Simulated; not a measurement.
## SiMo₃ (Pm-3n), an elastic constant from a strain scan

These are results of DFT PBE, scalar-relativistic, plane waves, PAW, not measurements. The runs took a 420 eV cutoff, a Γ-centred 8×8×8 mesh and Gaussian smearing (0.15 eV). No spin polarisation. Energies are free energies at this smearing, counted from the undisturbed cell; pressure is positive in compression.

The undisturbed cell (relaxed at this level; it needn't be the usual structure):

```
Si Mo
1.0
     4.90645    0.00000    0.00000
     0.00000    4.90645    0.00000
     0.00000    0.00000    4.90645
Si Mo
2 6
Direct
  0.00000 0.00000 0.00000
  0.50000 0.50000 0.50000
  0.25000 0.00000 0.50000
  0.50000 0.75000 0.00000
  0.75000 0.00000 0.50000
  0.50000 0.25000 0.00000
  0.00000 0.50000 0.75000
  0.00000 0.50000 0.25000
```

The cell is strained by ε times the Voigt pattern (1, 1, 0, 0, 0, 0) (xx, yy, zz, yz, xz, xy; engineering shear) with fractional coordinates fixed. The cell holds 8 atoms in V0 = 118.11 Å³. The stress column is τ = (1/V0) dE/dε, got from the stress tensor σ (compression positive) at each point as −det(1 + εP) σ : P(1 + εP)⁻¹, with P the pattern as a tensor.

```csv
ε,ΔE (meV/atom),τ (GPa)
-0.0600,243.389,-96.221
-0.0450,130.699,-67.417
-0.0300,55.470,-41.966
-0.0150,13.266,-19.591
0.0000,0.000,-0.048
0.0150,11.951,16.934
0.0300,45.770,31.640
0.0450,98.491,44.321
0.0525,131.100,49.972
0.0600,?,?
```

**Question.** Which combination of elastic constants does this scan measure, and how large is it?

**Answer.** For small ε, τ = τ0 + Kε with K = pᵀCp, which for this pattern is 2(C11 + C12) in the cubic axes. The parabola through τ at ε = -0.0150, 0 and 0.0150 has slope K = 1218 GPa at zero. The energies per cell, E = NΔE, of the same two points give K = 2[E(ε₊)/ε₊ − E(ε₋)/ε₋]/[(ε₊ − ε₋)V0] = 1216 GPa, in agreement. These are clamped-ion values.

**Question.** Predict the withheld row at ε = 0.0600 from the harmonic law, and compare.

**Answer.** ΔE = V0(τ0 ε + Kε²/2)/N = 201.684 meV/atom and τ = 73.00 GPa. The calculation gives 167.466 meV/atom and 55.19 GPa: the energy lies 17 % below the harmonic value, as bonds soften when stretched.

Forces appear on the atoms along this scan, and letting them relax would lower the energy and soften the response. In a metal these slopes depend on the k mesh and the smearing.

Cost: 10 runs of about 7.4 core-minutes in all, on AMD EPYC (Zen 3) (shared hosts).